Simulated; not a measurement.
Wanted: the native input for a run.

* Task: single point
* Functional: PBE
* Potentials or basis: built-in PAW
* Cutoff: 420 eV (not typed: the program's choice for these potentials)
* k mesh: 11 × 11 × 6
* Occupations: fermi-dirac, width 0.05 eV
* Spin: collinear spin, random start
* Starting moments: [0.78, 0.0, 0.0] μB

The system is NiO2.

```
Ni O
1.0
     2.43770   -1.40705    0.00000
     2.43770    1.40705    0.00000
    -1.60732    0.00000    4.52531
Ni O
1 2
Direct
  0.00000 0.00000 0.00000
  0.26200 0.26200 0.76900
  0.73800 0.73800 0.23100
```

The input as run:

input.yaml

```yaml
crystal:
  lattice:
    - [2.4377, -1.40705, 0.0]
    - [2.4377, 1.40705, 0.0]
    - [-1.6073222799, 0.0, 4.5253057372]
  atoms:
    - { symbol: Ni, position: [0.0, 0.0, 0.0], spin: 0.78 }
    - { symbol: O, position: [0.262, 0.262, 0.769] }
    - { symbol: O, position: [0.738, 0.738, 0.231] }
hamiltonian:
  xc: pbe
  pseudopotentials: { kind: paw }
magnetization:
  spin_polarized: true
kpoints:
  mp_grid: { grid: [11, 11, 6] }
scf:
  occupations: { method: fermi_dirac, width: 0.05 }
output:
  forces: true
  stress: true
  eigenvalues: true
```

Potentials or basis: built-in PAW.

Command:

```bash
$ dft run input.yaml --threads 2 --pin off --max-ram 5632MiB --backend cpu --events-out ev --progress --plain --runs-dir out
```

Results of the run:

The pressure is -10.0 GPa, the largest force is 1.766 eV/Å and the band gap on the k mesh is 0.75 eV, indirect (least direct gap 0.89 eV). The net moment is 0.00 μB per cell and the absolute moment is 0.00 μB per cell.

Caveat: odd divisions of the mesh miss points on the zone boundary, where band edges often lie, so the gap on the mesh can be too wide; the pressure holds a Pulay correction of +0.9 GPa for the finite cutoff; forces of over 1 eV/Å show positions far from the minimum, so gaps and moduli don't describe the material at rest; the starting moments weren't kept.

Wall time 10 s on 2 threads of Arm Neoverse V2, on a shared host, peak memory 0.46 GiB.
